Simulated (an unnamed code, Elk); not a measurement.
## Bands of Mo

```xyz
1
Lattice="-1.5710 1.5710 1.5710 1.5710 -1.5710 1.5710 1.5710 1.5710 -1.5710" Properties=species:S:1:pos:R:3 pbc="T T T"
Mo    0.0000    0.0000    0.0000
```

The cell is COD entry 9011605, as deposited and not checked against the literature; nothing was relaxed. It is an old determination, and later ones may differ.

Theory: DFT, PBE, all-electron APW+lo, Dirac cores, scalar-relativistic bands with second-variational spin-orbit coupling (Elk 11.2.3 with local patches).

Numerical set-up: a Γ-centred 13×13×13 k mesh, Fermi–Dirac smearing of 0.0272 eV, R·Kmax = 8 on the mean sphere radius, lmax = 10, no spin polarisation; the unnamed code's LAPW agrees with Elk's plain run of this crystal in finding no gap (where the two part, Elk's levels and gaps are left out); second-variational spin–orbit splittings of p shells run somewhat low.

Points in fractions of the reciprocal vectors of this cell: Γ (0, 0, 0), H (0.5, -0.5, 0.5), N (0, 0, 0.5), P (0.25, 0.25, 0.25). The path runs Γ–H–N–Γ–P–H–P–N. Energies are in eV from the Fermi level; (×n) counts levels within 4 meV of each other, which need not be degenerate by symmetry.

Problem. Is there a gap?

Solution. none: bands cross the Fermi level, a metal.

Problem. List the levels between -8 and 6 eV at the symmetry points.

Solution. 
Γ: -7.43 (×2), -1.59 (×4), -1.45 (×2), 1.51 (×4)
H: -5.67 (×4), 3.80 (×4), 4.00 (×2)
N: -5.54 (×2), -3.60 (×2), 1.49 (×2), 1.54 (×2), 2.19 (×2), 4.65 (×2)
P: -2.90 (×2), -2.77 (×4), 2.31 (×4)

Wall time: unnamed code, 8.2 s on one thread of Intel Xeon 6975P-C (Granite Rapids). The hosts were shared with other jobs. The unnamed code was a development build.
